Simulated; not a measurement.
# InP (P6_3mc): reference runs

How does InP come out in PBEsol? The cell is run as given.

All numbers are computed with an electronic-structure code; they aren't measurements. Logs are shortened: lines on timing, memory, paths and dates and some standing lists are left out, and cuts for length are marked.

## (1) Starting point

Symmetry: P6_3mc, No. 186, hexagonal system. The conventional cell has a = 4.168 Å, b = 4.168 Å, c = 6.840 Å, α = 90.00°, β = 90.00°, γ = 120.00°. In (site symmetry 3m) is surrounded by 4 P at 2.55 to 2.56 Å. Around P (site symmetry 3m) lie 4 In at 2.55 to 2.56 Å.

Measurements of this composition are mostly on another form, of space group No. 216.

## (2) Single point, PBEsol

input.yaml

```yaml
crystal:
  lattice:
    - [4.1681106533, 0.0, 0.0]
    - [-2.0840553266, 3.6096897115, 0.0]
    - [0.0, 0.0, 6.83999007]
  atoms:
    - { symbol: In, position: [0.3333333333, 0.6666666667, 0.00019625] }
    - { symbol: In, position: [0.6666666667, 0.3333333333, 0.50019625] }
    - { symbol: P, position: [0.3333333333, 0.6666666667, 0.37480475] }
    - { symbol: P, position: [0.6666666667, 0.3333333333, 0.87480475] }
kpoints:
  mp_grid: { grid: [7, 7, 4] }
scf:
  occupations: { method: fermi_dirac, width: 0.05 }
hamiltonian:
  xc: pbesol
  pseudopotentials: { kind: all_electron, lapw: { basis_error: 0.001 } }
output:
  forces: true
  stress: true
  eigenvalues: true
  populations: true
```

Potentials or basis: all-electron LAPW, scalar-relativistic.

Run with:

```sh
$ dft run input.yaml --threads 2 --pin off --max-ram 8192MiB --backend cpu --events-out ev --progress --plain --runs-dir out
```

The log of the run:

```text
Warning: RAYON_NUM_THREADS=2 ignored (pool sized by the plan → 2); use --threads N
In: projections on atomic orbitals take those of the free atom 1s2 2s2 2p6 3s2 3p6 3d10 4s2 4p6 4d10 5s2 5p1, of charge +0.00 (hamiltonian.pseudopotentials.projection_atoms)
P: projections on atomic orbitals take those of the free atom 1s2 2s2 2p6 3s2 3p3, of charge +0.00 (hamiltonian.pseudopotentials.projection_atoms)
LAPW: plane waves up to 7.946 Å⁻¹, error target 1.0e-3 eV per atom; small_component_spin mean_spin; P in spheres of 1.112 Å, 13 of its electrons in bands, Dirac shells []; In in spheres of 1.443 Å, 21 of its electrons in bands, Dirac shells [] (how accurate: hamiltonian.pseudopotentials.lapw.basis_error, Limitations)
Engine: dft, aarch64-unknown-linux-gnu
Pseudopotentials: kind: all_electron
Pseudopotential: In, LAPW, valence charge 21, lapw/all_electron/scalar/gaussian/In, Koelling and Harmon's equation, gaussian nucleus
Pseudopotential: P, LAPW, valence charge 13, lapw/all_electron/scalar/gaussian/P, Koelling and Harmon's equation, gaussian nucleus
Functional definition: PBEsol
  exchange = pbesol_x
  correlation = pbesol_c
Crystal: 4 atoms, lattice volume = 102.912 Å³
Basis set: ecut = 240.54865615240735 eV, 881 PW (Γ), exchange–correlation at level 2
Bands: 41, of which v1, the nominal top of the filled ones, is band 34 counted from 1 (33 counted from 0)
Symmetry: 12 space group operations
Space group: P63mc (ITA 186), of the structure as read, at distance tolerance 4.7e-5 Å
k-points: 24 of 196 (time reversal used)
Non-local potential: In, projectors of the file, none
Non-local potential: P, projectors of the file, none
Initial density: superposition of atomic densities (chi_scale 0.1, normalization cell, long waves kept (reshape's long-wave potential 0.00 eV rms))
Initial wavefunctions: plane waves of lowest kinetic energy (no species holds an atomic orbital)
Functional: x = pbesol(κ = 0.804, μ = 0.12345679012345678), c = pbesol(β = 0.046)
iter 1 solved again at ethr=3.26e-3 eV; its pass at ethr=1.00e-1 eV (dr2=2.21e0 eV) is discarded
SCF iter   1: F=—  HF=-338535.425437 eV  |F-HF|=—  |Δ(HF+E_count)|=         —  Δρ=3.43e-2  dr2=2.22e0  ethr=3.26e-3  ⟨swp⟩=2.0  Hψ=6662  notcnv=0
preconditioner: auto → Resta (q_TF=auto, 2.546 Å⁻¹)  ε∞=3.5  [insulator: Δε(μ)=0.979 eV  Ē_g=13.777 eV  σ=0.050 eV  W_gap=1.00  n_scr=34 (ndim 8)  ℏωp=22.0 eV  f_vac=0.056  D(μ)=0.00/eV (n_scr^D=0)  ε∞_Penn≈3.5]
SCF iter   2: F=—  HF=-338534.718702 eV  |F-HF|=—  |Δ(HF+E_count)|=   7.07e-1  Δρ=1.57e-2  dr2=3.83e-1  ethr=3.26e-3  ⟨swp⟩=2.2  Hψ=2912  notcnv=0
SCF iter   3: F=—  HF=-338534.632859 eV  |F-HF|=—  |Δ(HF+E_count)|=   8.58e-2  Δρ=6.81e-3  dr2=7.28e-2  ethr=5.64e-4  ⟨swp⟩=2.1  Hψ=2906  notcnv=0
iter 4 solved again at ethr=9.79e-6 eV; its pass at ethr=1.07e-4 eV (dr2=6.66e-3 eV) is discarded
SCF iter   4: F=—  HF=-338534.624971 eV  |F-HF|=—  |Δ(HF+E_count)|=         —  Δρ=1.94e-3  dr2=6.62e-3  ethr=9.79e-6  ⟨swp⟩=2.0  Hψ=4920  notcnv=0
the basis was enlarged: its passes take 1.7 MiB over the memory plan, 2 of 2 planned eigensolver slots
SCF iter   5: F=—  HF=-338534.623427 eV  |F-HF|=—  |Δ(HF+E_count)|=   1.54e-3  Δρ=6.55e-4  dr2=7.06e-4  ethr=9.73e-6  ⟨swp⟩=2.0  Hψ=2737  notcnv=0
SCF iter   6: F=—  HF=-338534.624138 eV  |F-HF|=—  |Δ(HF+E_count)|=   7.11e-4  Δρ=1.96e-4  dr2=6.78e-5  ethr=1.04e-6  ⟨swp⟩=3.0  Hψ=2875  notcnv=0
SCF iter   7: F=—  HF=-338534.624238 eV  |F-HF|=—  |Δ(HF+E_count)|=   1.00e-4  Δρ=4.20e-5  dr2=2.94e-6  ethr=9.97e-8  ⟨swp⟩=3.0  Hψ=2930  notcnv=0
SCF iter   8: F=—  HF=-338534.624244 eV  |F-HF|=—  |Δ(HF+E_count)|=   5.74e-6  Δρ=9.80e-6  dr2=1.40e-7  ethr=4.32e-9  ⟨swp⟩=3.0  Hψ=2927  notcnv=0
SCF iter   9: F=-338534.624244 eV  HF=-338534.624244 eV  |F-HF|=1.62e-8  |Δ(HF+E_count)|=   1.87e-7  Δρ=2.97e-6  dr2=1.14e-8  ethr=2.06e-10  ⟨swp⟩=3.0  Hψ=2915  notcnv=0
SCF 1 converged in 9 iterations: F = -338534.624244 eV  dr2 = 1.14e-8
SCF converged after 9 iterations
Free energy (F): -338534.624244 eV
Harris-Foulkes:  -338534.624244 eV  (|F-HF|=1.62e-8)
Internal energy: -338534.624204 eV  (E = F + TS)
E sigma→0 (E₀):  -338534.624224 eV
Entropy (-TS):   -0.000040 eV (-0.010 meV/atom)
Fermi energy:    9.022104 eV
--- Per-component energies (eV) ---
  E_band       = -3188.106807
  E_kinetic    = 354442.842839
  E_xc         = -9789.909281
  E_electrostatic = -683187.557762  (all electrons and nuclei)
  E_smearing   = -0.000040  (= −TS)
  E_closure    = 0.000000  (closes the sum)
  E_atoms      = -338516.398847  (free atoms, spherical and without spin; not in F)
  Σ components = -338534.624244   (vs F -338534.624244, Δ=0.00e0)
  Basis errors (estimates in eV, not in F): energy 4.4e-4 per atom: plane waves 4.1e-4 (2.4e-4 summed), levels above the bands 6.0e-44, relativity 4.0e-9, radial functions 3.9e-5, core shells 5.4e-8; eigenvalues (radial functions only) 1.1e-6; not estimated: angular momenta, meshes, grids; target (lapw.basis_error) 1.0e-3; muffin-tin radii P 1.112 Å, In 1.443 Å
--- Forces (eV/Å), atoms counted from 1 ---
  atom   1  In     0.00000000     0.00000000    -0.00278335
  atom   2  In    -0.00000000    -0.00000000    -0.00278335
  atom   3  P      0.00000000     0.00000000     0.00278026
  atom   4  P     -0.00000000    -0.00000000     0.00278026
  max |Σ_I F_I| component: 6.17e-6 eV/Å
--- Stress (GPa, compression-positive) ---
       -0.885056      -0.000000       0.000000
       -0.000000      -0.885056       0.000000
        0.000000       0.000000      -0.903824
  P = ⅓ Tr σ = -0.8913 GPa (-8.913 kbar)
--- Band table (eV; the first three rows and the last of 24) ---
  k-point 0: bands = ["-158.5913", "-158.5913", "-109.3323", "-109.3323", "-109.3292", "-109.3292", "-109.3292", "-109.3292", "-106.1053", "-106.1053", "-64.6328", "-64.6326", "-64.6323", "-64.6323", "-64.6322", "-64.6322", "-5.5535", "-5.4404", "-5.4339", "-5.4339", "-5.4127", "-5.4127", "-5.3117", "-5.3117", "-5.2794", "-5.2794", "-2.7267", "-1.0431", "2.9911", "7.7045", "7.7045", "8.6152", "8.7216", "8.7216", "9.2800", "9.8187", "12.5981", "12.5981", "12.8893", "14.0969", "14.0969"]
  k-point 1: bands = ["-158.5913", "-158.5913", "-109.3323", "-109.3323", "-109.3292", "-109.3292", "-109.3292", "-109.3292", "-106.1053", "-106.1053", "-64.6327", "-64.6326", "-64.6322", "-64.6322", "-64.6322", "-64.6322", "-5.5374", "-5.4574", "-5.4316", "-5.4316", "-5.4165", "-5.4165", "-5.3063", "-5.3063", "-5.2835", "-5.2835", "-2.5540", "-1.4155", "3.6726", "7.0582", "7.8303", "7.8303", "8.5429", "8.5429", "9.9793", "10.3929", "12.7519", "12.7553", "12.7553", "13.7723", "13.7723"]
  k-point 2: bands = ["-158.5913", "-158.5913", "-109.3323", "-109.3323", "-109.3292", "-109.3292", "-109.3292", "-109.3292", "-106.1053", "-106.1053", "-64.6327", "-64.6327", "-64.6322", "-64.6322", "-64.6322", "-64.6322", "-5.4978", "-5.4978", "-5.4248", "-5.4248", "-5.4248", "-5.4248", "-5.2942", "-5.2942", "-5.2942", "-5.2942", "-2.0686", "-2.0686", "5.2157", "5.2157", "8.1612", "8.1612", "8.1612", "8.1612", "10.3930", "10.3930", "13.1922", "13.1922", "13.1922", "13.1922", "13.7811"]
  k-point 23: bands = ["-158.5913", "-158.5913", "-109.3323", "-109.3323", "-109.3292", "-109.3292", "-109.3292", "-109.3292", "-106.1052", "-106.1052", "-64.6327", "-64.6327", "-64.6324", "-64.6324", "-64.6323", "-64.6323", "-5.5739", "-5.5739", "-5.3838", "-5.3838", "-5.3768", "-5.3768", "-5.3053", "-5.3053", "-5.2915", "-5.2915", "-0.6097", "-0.6097", "3.1294", "3.1294", "5.6672", "5.6672", "7.2297", "7.2297", "11.1682", "11.1682", "13.3070", "13.3070", "14.0251", "14.0251", "15.3728"]
--- Löwdin populations: 4 sites ---
  site symbol       q [e]
     0     In     48.7365
     1     In     48.7365
     2      P     15.2255
     3      P     15.2255
  spilling = 0.000595 (of n_electrons = 128.000000)
```

Run time: 19 s. Hardware: 2 threads of Arm Neoverse V2, shared host; peak memory 0.38 GiB.

Results:

* Free energy: -338534.6242 eV
* Pressure: -0.9 GPa
* Band gap on the k mesh: 0.56 eV, direct
* Loewdin charges: In +0.26; P -0.23 e

Forces on the atoms (eV/Å):
```
In   0.000  0.000 -0.003
In   0.000  0.000 -0.003
P    0.000  0.000  0.003
P    0.000  0.000  0.003
```

Caveat: spin-orbit coupling is left out, which moves the levels of the heavy elements. PBEsol gaps usually lie below the measured ones, often by a third to a half.

## (3) Equation of state, PBEsol

Potentials or basis: all-electron LAPW, scalar-relativistic.

No new run: the results of the series are fitted here.

What came out:

| Quantity | Value |
| --- | --- |
| Equilibrium volume | 25.37 Å³/atom |
| Bulk modulus at fixed shape and positions | 67 GPa |
| Pressure derivative of the bulk modulus | 4.7 |

Energy against volume, from the lowest point:
```
volume (Å³/atom)  energy (meV/atom)
          24.184              12.46
          24.699               3.71
          25.213               0.00
          25.728               0.79
          26.242               5.60
          26.757              13.98
          27.272              25.53
```

Caveat: the cell was scaled at fixed shape and fractional positions, which overstates the stiffness of a crystal with free parameters, most of all of layers and chains.
